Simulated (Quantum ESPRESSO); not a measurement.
# KF (Fm-3m): a volume series of phonon spectra

Which modes of KF drive its thermal expansion?

What experiment has found for this phase:
- volume expansion coefficient 104.4 1e-6/K and heat capacity C_P per formula unit 49 J/mol/K near room temperature (given in “High-Throughput Prediction of Finite-Temperature Properties using the Quasi-Harmonic Approximation”, 2016, arXiv:1603.06924)
- volume expansion coefficient 95.1 1e-6/K near room temperature (given in “Descriptors for thermal expansion in solids”, 2017, arXiv:1701.03966)

Main program and level: Quantum ESPRESSO 7.5; DFT LDA, scalar-relativistic, plane waves, GBRV ultrasoft pseudopotentials.

## (1) Set-up

The structure is cubic, space group Fm-3m (No. 225). Conventional cell: a = 5.344 Å, b = 5.344 Å, c = 5.344 Å, α = 90.00°, β = 90.00°, γ = 90.00°. Nearest to K lie 6 F at 2.67 Å. Nearest to F lie 6 K at 2.67 Å. Farther neighbours and most contacts between anions are not listed.

## (2) Probe on a coarse mesh

A cheap single point shows whether the cell is a metal or an insulator and how far it is from rest; that sets the k-mesh and the occupations of what follows.

probe.in reads:

```
 &control
    calculation='scf',
    prefix='x',
    outdir='./tmp',
    pseudo_dir='./pseudo',
    tprnfor=.true.,
    tstress=.true.,
    verbosity='high',
 /
 &system
    ibrav=0,
    nat=2,
    ntyp=2,
    ecutwfc=45.0,
    ecutrho=270.0,
    occupations='smearing',
    smearing='gaussian',
    degauss=0.01,
 /
 &electrons
    conv_thr=1.0d-07,
    mixing_beta=0.7,
    electron_maxstep=100,
 /
ATOMIC_SPECIES
 K      39.0983  K.upf
 F      18.9984  F.upf
CELL_PARAMETERS angstrom
     0.000000000    2.671850000    2.671850000
     2.671850000    0.000000000    2.671850000
     2.671850000    2.671850000    0.000000000
ATOMIC_POSITIONS crystal
 K      0.000000000   0.000000000   0.000000000
 F      0.500000000   0.500000000   0.500000000
K_POINTS automatic
 6 6 6 0 0 0
```

Started as:

```
$ OMP_NUM_THREADS=1 mpirun -n 8 pw.x -nk 8 -in probe.in > probe.out
```

Log:

```text
Program PWSCF v.7.5

     This program is part of the open-source Quantum ESPRESSO suite
     for quantum simulation of materials; please cite
         "P. Giannozzi et al., J. Phys.:Condens. Matter 21 395502 (2009);
         "P. Giannozzi et al., J. Phys.:Condens. Matter 29 465901 (2017);
         "P. Giannozzi et al., J. Chem. Phys. 152 154105 (2020);
     in publications or presentations arising from this work. More details at

     Message from routine setup:
     using ibrav=0 with symmetry is DISCOURAGED, use correct ibrav instead

     G-vector sticks info
     --------------------
     sticks:   dense  smooth     PW     G-vecs:    dense   smooth      PW
     Sum         955     637    199                19339    10489    1837

     Using Slab Decomposition

     bravais-lattice index     =            0
     lattice parameter (alat)  =       7.1405  a.u.
     unit-cell volume          =     257.4322 (a.u.)^3
     number of atoms/cell      =            2
     number of atomic types    =            2
     number of electrons       =        16.00
     number of Kohn-Sham states=           12
     kinetic-energy cutoff     =      45.0000  Ry
     charge density cutoff     =     270.0000  Ry
     scf convergence threshold =      1.0E-07
     mixing beta               =       0.7000
     number of iterations used =            8  plain     mixing
     Exchange-correlation=  SLA  PZ   NOGX NOGC
                           (   1   1   0   0   0   0   0)

     celldm(1)=   7.140456  celldm(2)=   0.000000  celldm(3)=   0.000000
     celldm(4)=   0.000000  celldm(5)=   0.000000  celldm(6)=   0.000000

     crystal axes: (cart. coord. in units of alat)
               a(1) = (   0.000000   0.707107   0.707107 )
               a(2) = (   0.707107   0.000000   0.707107 )
               a(3) = (   0.707107   0.707107   0.000000 )

     reciprocal axes: (cart. coord. in units 2 pi/alat)
               b(1) = ( -0.707107  0.707107  0.707107 )
               b(2) = (  0.707107 -0.707107  0.707107 )
               b(3) = (  0.707107  0.707107 -0.707107 )

     PseudoPot. # 1 for K  read from file:
     ./pseudo/K.upf
     Pseudo is Ultrasoft + core correction, Zval =  9.0
     Using radial grid of  841 points,  6 beta functions with:
                l(1) =   0
                l(2) =   0
                l(3) =   1
                l(4) =   1
                l(5) =   2
                l(6) =   2
     Q(r) pseudized with  6 coefficients,  rinner =    1.500   1.500   1.500
                                                       1.500   1.500

     PseudoPot. # 2 for F  read from file:
     ./pseudo/F.upf
     Pseudo is Ultrasoft, Zval =  7.0
     Using radial grid of  799 points,  4 beta functions with:
                l(1) =   0
                l(2) =   0
                l(3) =   1
                l(4) =   1
     Q(r) pseudized with  8 coefficients,  rinner =    0.950   0.950   0.950

     atomic species   valence    mass     pseudopotential
     K                 9.00    39.09830     K ( 1.00)
     F                 7.00    18.99840     F ( 1.00)

     48 Sym. Ops., with inversion, found

                                    s                        frac. trans.

      isym =  1     identity

 cryst.   s( 1) = (     1          0          0      )
                  (     0          1          0      )
                  (     0          0          1      )

 cart.    s( 1) = (  1.0000000 -0.0000000  0.0000000 )
                  ( -0.0000000  1.0000000  0.0000000 )
                  ( -0.0000000  0.0000000  1.0000000 )

      isym =  2     180 deg rotation - cart. axis [0,0,1]

 cryst.   s( 2) = (     0          1         -1      )
                  (     1          0         -1      )
                  (     0          0         -1      )

 cart.    s( 2) = ( -1.0000000  0.0000000  0.0000000 )
                  (  0.0000000 -1.0000000  0.0000000 )
                  (  0.0000000 -0.0000000  1.0000000 )

      isym =  3     180 deg rotation - cart. axis [0,1,0]

 cryst.   s( 3) = (     0         -1          1      )
                  (     0         -1          0      )
                  (     1         -1          0      )

 cart.    s( 3) = ( -1.0000000 -0.0000000 -0.0000000 )
                  (  0.0000000  1.0000000 -0.0000000 )
                  (  0.0000000  0.0000000 -1.0000000 )

      isym =  4     180 deg rotation - cart. axis [1,0,0]

 cryst.   s( 4) = (    -1          0          0      )
                  (    -1          0          1      )
                  (    -1          1          0      )

 cart.    s( 4) = (  1.0000000  0.0000000 -0.0000000 )
                  ( -0.0000000 -1.0000000 -0.0000000 )
                  ( -0.0000000 -0.0000000 -1.0000000 )

      isym =  5     180 deg rotation - cart. axis [1,1,0]

 cryst.   s( 5) = (    -1          0          1      )
[...]
cart.    s( 5) = ( -0.0000000  1.0000000 -0.0000000 )
[...]
isym =  6     180 deg rotation - cart. axis [1,-1,0]

 cryst.   s( 6) = (     0         -1          0      )
[...]
cart.    s( 6) = (  0.0000000 -1.0000000 -0.0000000 )
[...]
isym =  7      90 deg rotation - cart. axis [0,0,-1]

 cryst.   s( 7) = (     0          1          0      )
[...]
cart.    s( 7) = (  0.0000000  1.0000000  0.0000000 )
[...]
isym =  8      90 deg rotation - cart. axis [0,0,1]

 cryst.   s( 8) = (     1          0         -1      )
[...]
cart.    s( 8) = ( -0.0000000 -1.0000000  0.0000000 )
[...]
isym =  9     180 deg rotation - cart. axis [1,0,1]

 cryst.   s( 9) = (    -1          1          0      )
[...]
cart.    s( 9) = (  0.0000000  0.0000000  1.0000000 )
[...]
isym = 10     180 deg rotation - cart. axis [-1,0,1]

 cryst.   s(10) = (     0          0         -1      )
[...]
cart.    s(10) = ( -0.0000000  0.0000000 -1.0000000 )
[...]
isym = 11      90 deg rotation - cart. axis [0,1,0]

 cryst.   s(11) = (     0          0          1      )
[...]
cart.    s(11) = ( -0.0000000 -0.0000000  1.0000000 )
[...]
isym = 12      90 deg rotation - cart. axis [0,-1,0]

 cryst.   s(12) = (     1         -1          0      )
[...]
cart.    s(12) = (  0.0000000 -0.0000000 -1.0000000 )
[...]
isym = 13     180 deg rotation - cart. axis [0,1,1]

[...]
9.8499  11.2661  13.0209  13.0209

     occupation numbers
     1.0000   1.0000   1.0000   1.0000   1.0000   1.0000   1.0000   1.0000
     0.0000   0.0000   0.0000   0.0000

          k = 0.2357 0.0000-0.0000 (  1319 PWs)   bands (ev):

   -24.5780 -17.2069  -8.0979  -8.0979  -8.0898   0.6729   1.0265   1.0265
     7.7839  10.6539  12.3025  12.3029

     occupation numbers
     1.0000   1.0000   1.0000   1.0000   1.0000   1.0000   1.0000   1.0000
     0.0000   0.0000   0.0000   0.0000

          k = 0.3536 0.1179-0.1179 (  1315 PWs)   bands (ev):

   -24.5363 -17.2337  -8.2497  -8.1365  -8.1294   0.4977   0.8784   0.9276
     9.0412  10.2421  12.8285  13.0252

     occupation numbers
     1.0000   1.0000   1.0000   1.0000   1.0000   1.0000   1.0000   1.0000
     0.0000   0.0000   0.0000   0.0000

          k =-0.2357-0.4714 0.4714 (  1310 PWs)   bands (ev):

   -24.5020 -17.2595  -8.3632  -8.1846  -8.1282   0.4030   0.7410   0.7701
     9.9927  10.8221  12.7958  13.3764

     occupation numbers
     1.0000   1.0000   1.0000   1.0000   1.0000   1.0000   1.0000   1.0000
     0.0000   0.0000   0.0000   0.0000

          k =-0.1179-0.3536 0.3536 (  1315 PWs)   bands (ev):

   -24.5100 -17.2581  -8.3233  -8.2038  -8.0814   0.3674   0.7088   0.8518
     9.8465  10.7784  12.7341  13.1701

     occupation numbers
     1.0000   1.0000   1.0000   1.0000   1.0000   1.0000   1.0000   1.0000
     0.0000   0.0000   0.0000   0.0000

          k = 0.0000-0.2357 0.2357 (  1327 PWs)   bands (ev):

[...]
occupation numbers
[...]
k = 0.4714 0.0000-0.0000 (  1299 PWs)   bands (ev):

[...]
occupation numbers
[...]
k =-0.1179-0.5893 0.5893 (  1314 PWs)   bands (ev):

[...]
occupation numbers
[...]
k =-0.0000-0.4714 0.4714 (  1316 PWs)   bands (ev):

[...]
occupation numbers
[...]
k =-0.7071 0.0000 0.0000 (  1298 PWs)   bands (ev):

   -24.4850 -17.2009  -8.6484  -8.2694  -8.2694   0.8449   1.0016   1.0016
     8.9793  11.1838  12.4424  14.5796

     occupation numbers
     1.0000   1.0000   1.0000   1.0000   1.0000   1.0000   1.0000   1.0000
     0.0000   0.0000   0.0000   0.0000

          k =-0.2357-0.4714 0.7071 (  1314 PWs)   bands (ev):

   -24.5044 -17.2386  -8.3593  -8.2996  -8.1272   0.5332   0.7737   0.9418
    10.0687  10.1199  12.6232  13.8810

     occupation numbers
     1.0000   1.0000   1.0000   1.0000   1.0000   1.0000   1.0000   1.0000
     0.0000   0.0000   0.0000   0.0000

          k =-0.1179-0.3536 0.5893 (  1302 PWs)   bands (ev):

   -24.4883 -17.2409  -8.4219  -8.3703  -8.1278   0.5531   0.8193   0.8412
    10.3432  10.6644  12.3603  14.1431

     occupation numbers
     1.0000   1.0000   1.0000   1.0000   1.0000   1.0000   1.0000   1.0000
     0.0000   0.0000   0.0000   0.0000

          k =-0.7071 0.2357 0.0000 (  1312 PWs)   bands (ev):

   -24.4827 -17.2212  -8.5557  -8.3663  -8.1676   0.7216   0.8612   0.9365
     9.7282  11.3737  11.8472  14.4399

     occupation numbers
     1.0000   1.0000   1.0000   1.0000   1.0000   1.0000   1.0000   1.0000
     0.0000   0.0000   0.0000   0.0000

     the Fermi energy is     5.4621 ev

!    total energy              =    -105.76696223 Ry
     estimated scf accuracy    <       0.00000004 Ry
     smearing contrib. (-TS)   =      -0.00000000 Ry
     internal energy E=F+TS    =    -105.76696223 Ry

     The total energy is F=E-TS. E is the sum of the following terms:
     one-electron contribution =     -43.93428145 Ry
     hartree contribution      =      28.92185710 Ry
     xc contribution           =     -18.13332484 Ry
     ewald contribution        =     -72.62121304 Ry

     convergence has been achieved in   7 iterations

     Forces acting on atoms (cartesian axes, Ry/au):

     atom    1 type  1   force =    -0.00000000   -0.00000000   -0.00000000
     atom    2 type  2   force =     0.00000000   -0.00000000   -0.00000000
     The non-local contrib.  to forces
     atom    1 type  1   force =    -0.00000000   -0.00000000    0.00000000
     atom    2 type  2   force =    -0.00000000    0.00000000    0.00000000
     The ionic contribution  to forces
     atom    1 type  1   force =     0.00000000    0.00000000    0.00000000
     atom    2 type  2   force =     0.00000000   -0.00000000    0.00000000
     The local contribution  to forces
     atom    1 type  1   force =     0.00000000    0.00000000    0.00000000
     atom    2 type  2   force =    -0.00000000   -0.00000000   -0.00000000
     The core correction contribution to forces
     atom    1 type  1   force =     0.00000000    0.00000000   -0.00000000
     atom    2 type  2   force =     0.00000000    0.00000000    0.00000000
     The Hubbard contrib.    to forces
     atom    1 type  1   force =     0.00000000    0.00000000    0.00000000
     atom    2 type  2   force =     0.00000000    0.00000000    0.00000000
     The SCF correction term to forces
     atom    1 type  1   force =     0.00000000    0.00000000    0.00000000
     atom    2 type  2   force =    -0.00000000   -0.00000000   -0.00000000

     Total force =     0.000000     Total SCF correction =     0.000000

     Computing stress (Cartesian axis) and pressure

          total   stress  (Ry/bohr**3)                   (kbar)     P=      -36.93
  -0.00025101   0.00000000   0.00000000          -36.93        0.00        0.00
   0.00000000  -0.00025101   0.00000000            0.00      -36.93        0.00
   0.00000000   0.00000000  -0.00025101            0.00        0.00      -36.93

     kinetic stress (kbar)  13712.96      0.00      0.00
                               -0.00  13712.96     -0.00
                                0.00     -0.00  13712.96

     local   stress (kbar)  -6585.22     -0.00      0.00
                               -0.00  -6585.22     -0.00
                                0.00     -0.00  -6585.22

     nonloc. stress (kbar)   4376.05     -0.00     -0.00
                               -0.00   4376.05     -0.00
                               -0.00     -0.00   4376.05

     hartree stress (kbar)   5508.96      0.00      0.00
                                0.00   5508.96      0.00
                                0.00      0.00   5508.96

     exc-cor stress (kbar)  -2978.56      0.00      0.00
                                0.00  -2978.56      0.00
                                0.00      0.00  -2978.56

     corecor stress (kbar)   -238.41     -0.00      0.00
                               -0.00   -238.41      0.00
                                0.00      0.00   -238.41

     ewald   stress (kbar) -13832.70     -0.00      0.00
                               -0.00 -13832.70      0.00
                                0.00      0.00 -13832.70

     hubbard stress (kbar)      0.00      0.00      0.00
                                0.00      0.00      0.00
                                0.00      0.00      0.00

     DFT-D   stress (kbar)      0.00      0.00      0.00
[...]
XDM     stress (kbar)      0.00      0.00      0.00
[...]
dft-nl  stress (kbar)      0.00      0.00      0.00
                                0.00      0.00      0.00
                                0.00      0.00      0.00

     TS-vdW  stress (kbar)      0.00      0.00      0.00
                                0.00      0.00      0.00
                                0.00      0.00      0.00

     MDB     stress (kbar)      0.00      0.00      0.00
                                0.00      0.00      0.00
                                0.00      0.00      0.00

     3D-RISM stress (kbar)      0.00      0.00      0.00
                                0.00      0.00      0.00
                                0.00      0.00      0.00

     Writing all to output data dir ./tmp/x.save/ :
     XML data file, charge density, pseudopotentials, collected wavefunctions

   JOB DONE.
```

Run time: 3.5 s. Hardware: 8 MPI ranks of Intel Xeon at 2.70GHz, shared host; 19 s of CPU time.

This step gave:

| Property | Result |
| --- | --- |
| volume per atom | 19.07 Å³ |
| pressure | -3.693 GPa |
| gap on the k-mesh | 5.793 eV |

The start is under -3.7 GPa at this level and looks like an insulator or semiconductor on this mesh.

(Continued in part 2 of 9.)

[Logs are printed without paths, hosts, clocks, repeated set-up lines and the standing remarks that a program may print on its own settings, such as how far it seeks lower states.]

[Hosts, paths, dates, database ids (printed as entryN), source tags and the programs' standing remarks are cut or masked in the printed files.]

[A step with changed settings may run another functional than the one named; its input shows which.]

[Of the runs on displaced cells, only some may be shown.]
